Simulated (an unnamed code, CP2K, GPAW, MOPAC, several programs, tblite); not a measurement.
# What cheap methods get right for GaAgS2, part 2 of 2

Aim: run GaAgS2 through methods of unlike cost and see what each gets, and at what price.

Several programs; a static lattice, no spin polarisation. Earlier steps stand in the parts before.

## 5. coarse PBE (low cutoff and mesh, the unnamed code)

The input, input.yaml:

```yaml
crystal:
  lattice:
    - [-2.8778844761, 2.8778844761, 5.1964055773]
    - [2.8778844761, -2.8778844761, 5.1964055773]
    - [2.8778844761, 2.8778844761, -5.1964055773]
  atoms:
    - { symbol: Ga, position: [0.5, 0.5, 0.0] }
    - { symbol: Ga, position: [0.25, 0.75, 0.5] }
    - { symbol: Ag, position: [0.0, 0.0, 0.0] }
    - { symbol: Ag, position: [0.75, 0.25, 0.5] }
    - { symbol: S, position: [0.375, 0.4143090843, 0.5393090843] }
    - { symbol: S, position: [0.5856909157, 0.125, 0.9606909157] }
    - { symbol: S, position: [0.875, 0.8356909157, 0.4606909157] }
    - { symbol: S, position: [0.1643090843, 0.625, 0.0393090843] }
kpoints:
  mp_grid: { grid: [2, 2, 2] }
  band_path:
    path:
      - [0.0, 0.0, 0.0]
      - [0.0, 0.0, 0.5]
      - [0.25, 0.25, 0.25]
      - [0.0, 0.5, 0.0]
      - [0.5, 0.5, -0.5]
      - [0.3266797417, 0.6733202583, -0.3266797417]
      - [-0.3266797417, 0.3266797417, 0.3266797417]
      - [-0.1533594834, 0.1533594834, 0.5]
      - [0.5, 0.5, -0.1533594834]
    npoints: 1
hamiltonian:
  xc: pbe
scf:
  occupations: { method: fermi_dirac, width: 0.02 }
  n_extra_bands: 6
output:
  forces: true
  stress: true
  eigenvalues: true
basis:
  ecutwfc: 260
```

Run with:

```bash
$ dft run input.yaml --threads 2 --pin off --max-ram 3686MiB --backend cpu --events-out ev --progress --plain --runs-dir out
```

Standard output:

```text
Warning: basis.ecutwfc = 260 eV is below the records' recommended 420 eV, and the density's cutoff is lower with it unless basis.ecutrho_ratio is high enough to keep the records' density cutoff: compare with a run at a higher cutoff
Warning: RAYON_NUM_THREADS=2 ignored (pool sized by the plan → 2); use --threads N
scf.n_extra_bands = 6 over 44 filled bands (N_el = 88.0): the run solves 50 bands
Engine: dft, aarch64-unknown-linux-gnu
Pseudopotentials: kind: paw
Pseudopotential: Ga, paw, valence charge 13, recommended cutoff 420 eV (normal), Ga.paw
Pseudopotential: Ag, paw, valence charge 19, recommended cutoff 420 eV (normal), Ag.paw
Pseudopotential: S, paw, valence charge 6, recommended cutoff 420 eV (normal), S.paw
Functional definition: PBE
  parameter kappa = 0.804
  parameter beta = 0.06672455060314922
  exchange = pbe_x(kappa = kappa, mu = beta*pi^2/3)
  correlation = pbe_c(beta = beta)
Crystal: 8 atoms, lattice volume = 172.151 Å³
Basis set: ecut = 260 eV, 1677 PW (Γ), exchange–correlation on 72×72×72 points (8 copies of the dense FFT grid, shifted against one another)
Bands: 50, of which v1, the nominal top of the filled ones, is band 44 counted from 1 (43 counted from 0)
Symmetry: 8 space group operations
Space group: I-42d (ITA 122), of the structure as read, at distance tolerance 5.6e-5 Å
k-points: 4 of 8
Non-local potential: Ga, projectors of the file, l = 0: 2, l = 1: 2, l = 2: 3, l = 3: 1
Non-local potential: Ag, projectors of the file, l = 0: 3, l = 1: 2, l = 2: 2, l = 3: 1
Non-local potential: S, projectors of the file, l = 0: 2, l = 1: 2, l = 2: 2
PAW form: soft (Blöchl's): semilocal exchange-correlation on the pseudo side does not see the compensation charge
PAW one-centre angular grid: Ga, 590 points (default); XC on 64 Gauss nodes
PAW one-centre angular grid: Ag, 590 points (default); XC on 64 Gauss nodes
PAW one-centre angular grid: S, 110 points (default); XC on 64 Gauss nodes
Initial density: superposition of atomic densities (neutral atoms: chi_scale 0, normalization atom), corrected by the library's trained network
Initial wavefunctions: pseudopotential atomic-orbital guess
Functional: x = pbe(κ = 0.804, μ = 0.2195149727645171), c = pbe(β = 0.06672455060314922)
SCF iter   1: F=—  HF=-26356.120957 eV  |F-HF|=—  |Δ(HF+E_count)|=         —  Δρ=1.29e-2  dr2=1.15e-1  ethr=1.77e-3  ⟨swp⟩=6.5  Hψ=705  notcnv=0
preconditioner: auto → Resta (q_TF=auto, 2.440 Å⁻¹)  ε∞=5.5  [insulator: Δε(μ)=1.056 eV  Ē_g=11.327 eV  σ=0.020 eV  W_gap=1.00  n_scr=36 (ndim 8)  ℏωp=24.0 eV  f_vac=0.053  D(μ)=0.00/eV (n_scr^D=0)  ε∞_Penn≈5.5]
SCF iter   2: F=—  HF=-26355.919233 eV  |F-HF|=—  |Δ(HF+E_count)|=   2.02e-1  Δρ=7.17e-3  dr2=4.54e-2  ethr=1.31e-4  ⟨swp⟩=2.2  Hψ=431  notcnv=0  defer=6
SCF iter   3: F=—  HF=-26355.920903 eV  |F-HF|=—  |Δ(HF+E_count)|=   1.67e-3  Δρ=3.70e-3  dr2=1.23e-2  ethr=5.15e-5  ⟨swp⟩=2.0  Hψ=234  notcnv=0  defer=6
SCF iter   4: F=—  HF=-26355.917961 eV  |F-HF|=—  |Δ(HF+E_count)|=   2.94e-3  Δρ=4.45e-4  dr2=3.20e-4  ethr=1.40e-5  ⟨swp⟩=2.0  Hψ=300  notcnv=0  defer=6
SCF iter   5: F=—  HF=-26355.918005 eV  |F-HF|=—  |Δ(HF+E_count)|=   4.41e-5  Δρ=1.79e-4  dr2=4.21e-5  ethr=3.63e-7  ⟨swp⟩=2.0  Hψ=362  notcnv=0  defer=6
SCF iter   6: F=—  HF=-26355.917986 eV  |F-HF|=—  |Δ(HF+E_count)|=   1.93e-5  Δρ=5.49e-5  dr2=8.00e-6  ethr=4.78e-8  ⟨swp⟩=2.0  Hψ=338  notcnv=0  defer=6
SCF iter   7: F=—  HF=-26355.917989 eV  |F-HF|=—  |Δ(HF+E_count)|=   2.85e-6  Δρ=1.86e-5  dr2=1.01e-6  ethr=9.09e-9  ⟨swp⟩=2.0  Hψ=336  notcnv=0  defer=6
SCF iter   8: F=-26355.917989 eV  HF=-26355.917989 eV  |F-HF|=5.46e-8  |Δ(HF+E_count)|=   6.28e-7  Δρ=4.18e-6  dr2=4.12e-8  ethr=1.14e-10  ⟨swp⟩=6.5  Hψ=774  notcnv=0
SCF 1 converged in 8 iterations: F = -26355.917989 eV  dr2 = 4.12e-8
NSCF: frozen V_eff on 9 k-points
SCF converged after 8 iterations
Free energy (F): -26355.917989 eV
Harris-Foulkes:  -26355.917989 eV  (|F-HF|=5.46e-8)
Internal energy: -26355.917989 eV  (E = F + TS)
E sigma→0 (E₀):  -26355.917989 eV
Fermi energy:    7.759936 eV
--- Per-component energies (eV) ---
  E_band       = -924.370331
  E_kinetic    = 1728.870063
  E_local      = -11337.186658  (includes V_loc(G=0)·N_el)
  E_nonlocal   = 1145.695139
  E_hartree    = 5101.622344
  E_xc         = -895.638266
  E_vxc        = -934.705733  (∫ρ·V_xc dr)
  E_paw        = -14213.058208  (= ΣΔE_a)
  E_vpaw       = -1730.254675  (= ΣTr[D̂ρ^β])
  E_aug_tail   = -0.034150  (compensation charges beyond the density's cutoff)
  E_ewald      = -7886.188252
  E_smearing   = -0.000000  (= −TS)
  E_closure    = 0.000000  (closes the sum)
  Σ components = -26355.917989   (vs F -26355.917989, Δ=0.00e0)
--- Forces (eV/Å), atoms counted from 1 ---
  atom   1  Ga     0.00000000     0.00000000     0.00000000
  atom   2  Ga     0.00000000     0.00000000     0.00000000
  atom   3  Ag    -0.00000000    -0.00000000     0.00000000
  atom   4  Ag     0.00000000    -0.00000000    -0.00000000
  atom   5  S     -0.15391334     0.00000000     0.00000000
  atom   6  S      0.00000000     0.15391334    -0.00000000
  atom   7  S      0.15391334     0.00000000    -0.00000000
  atom   8  S      0.00000000    -0.15391334    -0.00000000
  max |Σ_I F_I| component: 2.78e-17 eV/Å
--- Stress (GPa, compression-positive) ---
        2.728170       0.000000       0.000000
       -0.000000       2.728170       0.000000
        0.000000      -0.000000       2.731630
  P = ⅓ Tr σ = 2.7293 GPa (27.293 kbar)
--- Band table (eV) ---
[... 4 lines left out ...]
```

Run time: 1.8 s. Hardware: 2 threads of Arm Neoverse V2, shared host; peak memory 0.35 GiB.

Gap 1.11 eV; pressure 2.7 GPa.

Further single points at scaled volumes (the reference cell, shape and fractional coordinates held; logs not shown):

```csv
volume (Å³/atom),"energy (meV/atom, from the lowest)"
19.80,81.2
20.66,38.5
21.52,0.0
22.38,11.3
23.24,14.2
24.10,38.5
```

No fit is made from these points.

## 6. GLLB-SC (model potential, GPAW 26.7.0)

GLLB-SC adds a derivative discontinuity to the Kohn-Sham gap; it has no energy to relax with.

The input, run.py:

```python
import json
from ase import Atoms
from gpaw import GPAW, PW, FermiDirac

atoms = Atoms(['Ga', 'Ga', 'Ag', 'Ag', 'S', 'S', 'S', 'S'],
              cell=[[-2.87788448, 2.87788448, 5.19640558], [2.87788448, -2.87788448, 5.19640558], [2.87788448, 2.87788448, -5.19640558]],
              scaled_positions=[[0.5, 0.5, 0.0], [0.25, 0.75, 0.5], [0.0, 0.0, 0.0], [0.75, 0.25, 0.5], [0.375, 0.414309084, 0.539309084], [0.585690916, 0.125, 0.960690916], [0.875, 0.835690916, 0.460690916], [0.164309084, 0.625, 0.039309084]],
              pbc=True)
calc = GPAW(mode=PW(400), xc='GLLBSC', kpts={'size': (4, 4, 4), 'gamma': True},
            occupations=FermiDirac(0.02), maxiter=100, legacy_gpaw=True, txt='gpaw.txt')
atoms.calc = calc
res = {'energy': atoms.get_potential_energy(force_consistent=True)}
res['electrons'] = calc.get_number_of_electrons()
res['k'] = calc.get_ibz_k_points().tolist()
res['levels'] = [calc.get_eigenvalues(kpt=i).tolist() for i in range(len(res['k']))]
points = [[0.0, 0.0, 0.0], [0.0, 0.0, 0.5], [0.25, 0.25, 0.25], [0.0, 0.5, 0.0], [0.5, 0.5, -0.5], [0.32668, 0.67332, -0.32668], [-0.32668, 0.32668, 0.32668], [-0.153359, 0.153359, 0.5], [0.5, 0.5, -0.153359]]
bands = calc.fixed_density(kpts=points, symmetry='off', nbands=round(res['electrons']) // 2 + 6, convergence={'bands': -2}, txt='bands.txt')
res['points'] = [bands.get_eigenvalues(kpt=i).tolist() for i in range(len(points))]
homo, lumo = bands.get_homo_lumo()
potential = calc.hamiltonian.xc.response.calculate_discontinuity_potential(homo, lumo)
res['discontinuity'] = bands.hamiltonian.xc.response.calculate_discontinuity(potential)
json.dump(res, open('results.json', 'w'))
print('free energy (eV):', round(res['energy'], 5))
```

Run with:

```bash
$ python run.py
```

Standard output, cut to the lines that bear on the results:

```text
[...]
  mode: {ecut: 400.0,
[...]
    cutoffs:
[...]
  Cutoff energy: 400.000 eV
[...]
  Total Charge: 0.000000
[...]
Number of atoms: 8
[...]
Number of bands in calculation: 43
Number of valence electrons: 64
[...]
iter:   1   -37.518013
[...]
iter:  16   -34.508500c  -7.91c -4.47c
Converged after 16 iterations.
Dipole moment: (-1.896415, 1.896415, -0.000000) |e|*Ang
Energy contributions relative to reference atoms: (reference = -438103.541833)
Kinetic:       +117.357623
Potential:     -109.357081
External:        +0.000000
XC:             -43.461106
Entropy (-ST):   -0.000000
Local:           +0.952064
SIC:             +0.000000
--------------------------
Free energy:    -34.508500
Extrapolated:   -34.508500
GLLBSC response reference energy: 2.73764 eV (from HOMO)
[...]
 Kpt  Band  Eigenvalues  Occupancy
  0    30      2.50758    2.00000
  0    31      2.73767    2.00000
  0    32      4.37008    0.00000
  0    33      6.09615    0.00000
  1    30      2.25356    2.00000
  1    31      2.32658    2.00000
  1    32      5.69871    0.00000
  1    33      6.56286    0.00000
Fermi level: 3.63814
Gap: 1.632 eV
Transition (v -> c):
  (s=0, k=0, n=31, [0.00, 0.00, 0.00]) -> (s=0, k=0, n=32, [0.00, 0.00, 0.00])
No difference between direct/indirect transitions
free energy (eV): -34.5085
```

Hardware: 1 thread of Arm Neoverse V2, shared host.

Kohn-Sham gap 1.63 eV; with the derivative discontinuity of 0.68 eV the gap is 2.31 eV.

## 7. PBE (plane waves, the unnamed code)

Changes to input.yaml since step 5:

```diff
@@ -15,3 +15,3 @@
 kpoints:
-  mp_grid: { grid: [2, 2, 2] }
+  mp_grid: { grid: [6, 6, 6] }
   band_path:
@@ -31,3 +31,3 @@
 scf:
-  occupations: { method: fermi_dirac, width: 0.02 }
+  occupations: { method: fixed }
   n_extra_bands: 6
@@ -37,3 +37 @@
   eigenvalues: true
-basis:
-  ecutwfc: 260
```

Run with:

```bash
$ dft run input.yaml --threads 2 --pin off --max-ram 3686MiB --backend cpu --events-out ev --progress --plain --runs-dir out
```

Standard output, cut to the lines that bear on the results:

```text
Warning: RAYON_NUM_THREADS=2 ignored (pool sized by the plan → 2); use --threads N
scf.n_extra_bands = 6 over 44 filled bands (N_el = 88.0): the run solves 50 bands
[...]
[... 5 set-up lines as earlier in the session ...]
[...]
Crystal: 8 atoms, lattice volume = 172.151 Å³
Basis set: ecut = 420 eV, 3337 PW (Γ), exchange–correlation on 90×90×90 points (8 copies of the dense FFT grid, shifted against one another)
Bands: 50, of which v1, the nominal top of the filled ones, is band 44 counted from 1 (43 counted from 0)
[... 2 set-up lines as earlier in the session ...]
[...]
NSCF: frozen V_eff on 9 k-points
SCF converged after 6 iterations
Free energy (F): -26359.490625 eV
[...]
E sigma→0 (E₀):  -26359.490625 eV
Fermi energy:    7.225469 eV
[...]
--- Forces (eV/Å), atoms counted from 1 ---
  atom   1  Ga     0.00000000    -0.00000000     0.00000000
  atom   2  Ga     0.00000000     0.00000000     0.00000000
  atom   3  Ag     0.00000000     0.00000000     0.00000000
  atom   4  Ag     0.00000000    -0.00000000     0.00000000
  atom   5  S     -0.22794419    -0.00000000    -0.00000000
  atom   6  S     -0.00000000     0.22794419     0.00000000
  atom   7  S      0.22794419     0.00000000     0.00000000
  atom   8  S     -0.00000000    -0.22794419    -0.00000000
[...]
--- Stress (GPa, compression-positive) ---
        1.964506       0.000000       0.000000
        0.000000       1.964506       0.000000
        0.000000       0.000000       2.186524
  P = ⅓ Tr σ = 2.0385 GPa (20.385 kbar)
--- Band table (eV; the first three rows and the last of 30) ---
[...]
```

Run time: 12 s. Hardware: 2 threads of Arm Neoverse V2, shared host; peak memory 0.52 GiB.

Gap 1.09 eV; pressure 2.0 GPa.

An earlier relaxation at this level, not shown, gives 22.14 Å³ an atom.

Further single points at scaled volumes (its own cell, shape and fractional coordinates held; logs not shown):

```csv
volume (Å³/atom),"energy (meV/atom, from the lowest)"
20.81,17.7
21.47,4.1
22.14,0.0
22.80,3.7
23.46,14.1
```

A third-order Birch-Murnaghan fit gives V₀ = 22.13 Å³ an atom and B₀ = 63 GPa, with shape and fractional coordinates held.

## 8. r2SCAN (plane waves, the unnamed code)

Changes to input.yaml since step 7:

```diff
@@ -29,3 +29,3 @@
 hamiltonian:
-  xc: pbe
+  xc: r2scan
 scf:
```

Run with:

```bash
$ dft run input.yaml --threads 2 --pin off --max-ram 3686MiB --backend cpu --events-out ev --progress --plain --runs-dir out
```

Standard output:

```text
Warning: RAYON_NUM_THREADS=2 ignored (pool sized by the plan → 2); use --threads N
scf.n_extra_bands = 6 over 44 filled bands (N_el = 88.0): the run solves 50 bands
[... 2 set-up lines as earlier in the session ...]
Pseudopotential: Ga, paw, valence charge 13, recommended cutoff 500 eV (meta_gga), Ga.paw
Pseudopotential: Ag, paw, valence charge 19, recommended cutoff 500 eV (meta_gga), Ag.paw
Pseudopotential: S, paw, valence charge 6, recommended cutoff 500 eV (meta_gga), S.paw
Functional definition: r2SCAN
  parameter k0 = 0.174
  parameter k1 = 0.065
  parameter a1 = 4.9479
  exchange = r2scan_x(k0 = k0, k1 = k1, a1 = a1)
  correlation = r2scan_c
Crystal: 8 atoms, lattice volume = 172.151 Å³
Basis set: ecut = 500 eV, 4387 PW (Γ), exchange–correlation on 200×200×200 points (64 copies of the dense FFT grid, shifted against one another)
Bands: 50, of which v1, the nominal top of the filled ones, is band 44 counted from 1 (43 counted from 0)
[... 2 set-up lines as earlier in the session ...]
k-points: 30 of 216 (time reversal used)
[... 4 set-up lines as earlier in the session ...]
PAW frozen core: Ga, regenerated for the run's functional (the file was generated under x = pbe(κ = 0.804, μ = 0.2195149727645171), c = pbe(β = 0.06672455060314922))
PAW frozen core: Ag, regenerated for the run's functional (the file was generated under x = pbe(κ = 0.804, μ = 0.2195149727645171), c = pbe(β = 0.06672455060314922))
PAW frozen core: S, regenerated for the run's functional (the file was generated under x = pbe(κ = 0.804, μ = 0.2195149727645171), c = pbe(β = 0.06672455060314922))
PAW one-centre angular grid: Ga, 590 points (default); XC on 160 Gauss nodes
PAW one-centre angular grid: Ag, 590 points (default); XC on 160 Gauss nodes
PAW one-centre angular grid: S, 302 points (default); XC on 160 Gauss nodes
[... 2 set-up lines as earlier in the session ...]
Functional: x = r2scan, c = r2scan; τ floored in thin density (d = 2e-4 eV/Å³)
SCF iter   1: F=—  HF=-26416.734092 eV  |F-HF|=—  |Δ(HF+E_count)|=         —  Δρ=8.49e-3  dr2=7.83e-2  dr2_τ=3.19e-2  ethr=1.77e-3  ⟨swp⟩=4.9  Hψ=4990  notcnv=0  defer=103
preconditioner: auto → Resta (q_TF=auto, 2.440 Å⁻¹)  ε∞=5.0  [insulator: Δε(μ)=1.575 eV  Ē_g=12.014 eV  n_scr=36 (ndim 8)  ℏωp=24.0 eV  f_vac=0.048  ε∞_Penn≈5.0]
SCF iter   2: F=—  HF=-26416.762203 eV  |F-HF|=—  |Δ(HF+E_count)|=   2.81e-2  Δρ=3.67e-3  dr2=1.04e-2  dr2_τ=1.59e-3  ethr=8.90e-5  ⟨swp⟩=2.3  Hψ=2925  notcnv=0  defer=116
SCF iter   3: F=—  HF=-26416.762777 eV  |F-HF|=—  |Δ(HF+E_count)|=   5.73e-4  Δρ=2.15e-3  dr2=3.56e-3  dr2_τ=1.65e-4  ethr=1.19e-5  ⟨swp⟩=2.0  Hψ=2587  notcnv=0  defer=120
SCF iter   4: F=—  HF=-26416.763275 eV  |F-HF|=—  |Δ(HF+E_count)|=   4.99e-4  Δρ=3.65e-4  dr2=1.80e-4  dr2_τ=1.82e-5  ethr=4.05e-6  ⟨swp⟩=2.0  Hψ=2589  notcnv=0  defer=120
SCF iter   5: F=—  HF=-26416.763220 eV  |F-HF|=—  |Δ(HF+E_count)|=   5.57e-5  Δρ=1.18e-4  dr2=2.65e-5  dr2_τ=1.07e-6  ethr=2.04e-7  ⟨swp⟩=2.0  Hψ=2712  notcnv=0  defer=117
SCF iter   6: F=—  HF=-26416.763193 eV  |F-HF|=—  |Δ(HF+E_count)|=   2.68e-5  Δρ=4.21e-5  dr2=4.26e-6  dr2_τ=1.56e-7  ethr=3.01e-8  ⟨swp⟩=2.0  Hψ=2109  notcnv=0  defer=54
SCF iter   7: F=—  HF=-26416.763194 eV  |F-HF|=—  |Δ(HF+E_count)|=   1.30e-6  Δρ=9.19e-6  dr2=2.17e-7  dr2_τ=5.97e-9  ethr=4.84e-9  ⟨swp⟩=2.0  Hψ=2163  notcnv=0  defer=54
SCF iter   8: F=-26416.763194 eV  HF=-26416.763194 eV  |F-HF|=1.95e-9  |Δ(HF+E_count)|=   1.16e-7  Δρ=2.69e-6  dr2=1.37e-8  dr2_τ=3.09e-10  ethr=1.14e-10  ⟨swp⟩=10.9  Hψ=7168  notcnv=0
SCF 1 converged in 8 iterations: F = -26416.763194 eV  dr2 = 1.37e-8
NSCF: frozen V_eff on 9 k-points
SCF converged after 8 iterations
Free energy (F): -26416.763194 eV
Harris-Foulkes:  -26416.763194 eV  (|F-HF|=1.95e-9)
Internal energy: -26416.763194 eV  (E = F + TS)
E sigma→0 (E₀):  -26416.763194 eV
Fermi energy:    6.979291 eV
--- Per-component energies (eV) ---
  E_band       = -970.979958
  E_kinetic    = 1713.133230
  E_local      = -11343.304695  (includes V_loc(G=0)·N_el)
  E_nonlocal   = 1138.940888
  E_hartree    = 5108.621646
  E_xc         = -844.824033
  E_vxc        = -1017.685518  (∫ρ·V_xc dr)
  E_paw        = -14300.378197  (= ΣΔE_a)
  E_vpaw       = -1740.810229  (= ΣTr[D̂ρ^β])
  E_aug_tail   = 0.000047  (compensation charges beyond the density's cutoff)
  E_vtau       = 61.498463  (kinetic-family band-sum trace: ∫τ·v_τ [+ j·A + Jᵃ·Aᵃ] dr)
  E_ewald      = -7886.188252
  E_core_change = -2.763828  (= ΣΔE_core)
  E_smearing   = -0.000000  (= −TS)
  E_closure    = -0.000000  (closes the sum)
  Σ components = -26416.763194   (vs F -26416.763194, Δ=0.00e0)
--- Forces (eV/Å), atoms counted from 1 ---
  atom   1  Ga     0.00000000    -0.00000000    -0.00000000
  atom   2  Ga     0.00000000     0.00000000    -0.00000000
  atom   3  Ag     0.00000000     0.00000000    -0.00000000
  atom   4  Ag     0.00000000    -0.00000000    -0.00000000
  atom   5  S      0.00083878    -0.00000000     0.00000000
  atom   6  S     -0.00000000    -0.00083878    -0.00000000
  atom   7  S     -0.00083878     0.00000000    -0.00000000
  atom   8  S     -0.00000000     0.00083878     0.00000000
  max |Σ_I F_I| component: 2.13e-17 eV/Å
--- Stress (GPa, compression-positive) ---
       -0.003130       0.000000       0.000000
       -0.000000      -0.003130       0.000000
        0.000000       0.000000      -0.005629
  P = ⅓ Tr σ = -0.0040 GPa (-0.040 kbar)
--- Band table (eV; the first three rows and the last of 30) ---
[... 4 lines left out ...]
```

It took 27 s on 2 threads of Arm Neoverse V2, shared host; peak memory 0.99 GiB.

Gap 1.57 eV; pressure 0.0 GPa.

An earlier relaxation at this level, not shown, gives 21.52 Å³ an atom.

Further single points at scaled volumes (its own cell, shape and fractional coordinates held; logs not shown):

```csv
volume (Å³/atom),"energy (meV/atom, from the lowest)"
20.23,19.7
20.87,4.6
21.52,0.0
22.16,4.2
22.81,15.7
```

A third-order Birch-Murnaghan fit gives V₀ = 21.52 Å³ an atom and B₀ = 73 GPa, with shape and fractional coordinates held.

## 9. Cost against accuracy

Run the same way but not shown above: GFN2-xTB (tblite), PBE/DZVP.

Gap and time are those of the single point on the reference cell; the volume comes from each method's relaxation, or else from its energy curve; the modulus is at fixed shape. Times are rough (shared host). GLLB-SC's gap includes its derivative discontinuity.

```csv
method,kind,gap (eV),volume (Å³/atom),B₀ (GPa),atoms computed,CPU time
PM7,semi-empirical,3.64,–,–,64,–
GFN1-xTB (tblite),tight binding,0.96,21.76,78,64,–
GFN2-xTB (tblite),tight binding,0.99,23.47,50,64,–
PBE/DZVP,small basis,1.06,22.33,63,8,–
PBE/SZV,small basis,0.52,22.28,82,8,–
coarse PBE,low cutoff and mesh,1.11,–,–,8,3.5 s
GLLB-SC,model potential,2.31,–,–,8,–
PBE,plane waves,1.09,22.14,63,8,24 s
r2SCAN,plane waves,1.57,21.52,73,8,53 s
```

## 10. Outcome

The summary covers parts 1 to 2.

| quantity | value |
| --- | --- |
| r2SCAN | gap 1.57 eV, 21.52 Å³/atom, B₀ 73 GPa |
| gap: nearest and farthest of the other methods | coarse PBE (-0.46 eV), PM7 (+2.07 eV) |
| volume: nearest and farthest of the other methods | GFN1-xTB (tblite) (+1.1 %), GFN2-xTB (tblite) (+9.1 %) |
| bulk modulus: nearest and farthest of the other methods | GFN1-xTB (tblite) (+8 %), GFN2-xTB (tblite) (-31 %) |

In words: Among the 7 methods compared for the gap (full PBE left aside), coarse PBE is nearest to r2SCAN and PM7 farthest. For the volume, of the 4 methods compared (full PBE left aside), GFN1-xTB (tblite) comes nearest to r2SCAN and GFN2-xTB (tblite) is farthest. For the bulk modulus, of the 4 methods compared (full PBE left aside), GFN1-xTB (tblite) comes nearest to r2SCAN and GFN2-xTB (tblite) is farthest. A minimal basis or a coarse cutoff and mesh shifts results by its own error, so closeness to r2SCAN can be chance. Cluster runs see only the k-points that fold onto the zone centre, so their gaps can miss the band edges. GLLB-SC is compared with its derivative discontinuity added. No volume is given for PM7, coarse PBE, which can hide a larger miss. r2SCAN is a yardstick, not the truth: it usually gives gaps below the measured ones.
